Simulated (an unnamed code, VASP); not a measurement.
AlAs: VASP beside the unnamed code

Contents of INCAR:

```
ALGO = Normal
EDIFF = 1E-7
ENCUT = 520
GGA = PE
ISIF = 2
ISMEAR = -1
LASPH = True
LCHARG = False
LREAL = False
LWAVE = False
NBANDS = 16
NELM = 80
PREC = Accurate
SIGMA = 0.05
```

The input KPOINTS:

```
k-points
0
Gamma
  8 8 5
```

Contents of POSCAR:

```
AlAs
1.0
    3.8099677475      0.0000000000      0.0000000000
   -1.9049838738      3.2995288570      0.0000000000
    0.0000000000      0.0000000000      6.0352074618
As Al
2 2
Direct
    0.3333333333      0.6666666667      0.2500000000
    0.6666666667      0.3333333333      0.7500000000
    0.0000000000      0.0000000000      0.0000000000
    0.0000000000      0.0000000000      0.5000000000
```

The input input.yaml:

```yaml
crystal:
  lattice:
    - [3.8099677475, 0.0, 0.0]
    - [-1.9049838738, 3.299528857, 0.0]
    - [0.0, 0.0, 6.0352074618]
  atoms:
    - { symbol: As, position: [0.3333333333, 0.6666666667, 0.25] }
    - { symbol: As, position: [0.6666666667, 0.3333333333, 0.75] }
    - { symbol: Al, position: [0.0, 0.0, 0.0] }
    - { symbol: Al, position: [0.0, 0.0, 0.5] }
hamiltonian:
  xc: pbe
  pseudopotentials: { kind: paw }
kpoints:
  mp_grid: { grid: [8, 8, 5] }
scf:
  occupations: { method: fermi_dirac, width: 0.05 }
output:
  forces: true
  stress: true
  eigenvalues: true
```

Change from the starting cell: volume scaled by 1.02.

Alike in both runs: task single point; functional PBE; k mesh 8 × 8 × 5; occupations fermi-dirac, width 0.05 eV; no spin polarisation.

```csv
,VASP,unnamed code
version,VASP 6.6.1,unnamed code
potentials or method,"VASP PAW PBE potentials, release 64 (As, Al)",unnamed-code PAW
plane-wave cutoff (eV),520,420
valence electrons in the cell,16,36
```

```tsv
	VASP	unnamed code	unnamed code less VASP
gap on the k mesh at the Fermi level (eV)	none	none	-
pressure (GPa)	-1.6	-1.7	-0.18
largest component of the traceless stress (GPa)	0.21	0.21	+0.002
```

A gap of «none» marks a metal or a gap that the smearing closes. The two sets of potentials don't hold the same shells in valence.

Cost of the runs:

- unnamed code: 7.2 s of wall time on 2 threads of an Intel Xeon at 2.5 GHz (Skylake/Cascade Lake), started by `dft run input.yaml --threads 2 --pin off --max-ram 5120MiB --backend cpu --events-out ev --progress --plain --runs-dir out`.

Each time is that of a single run on a host shared with other jobs, which can slow it. A run may also have computed things that aren't shown. The unnamed code was a development build.
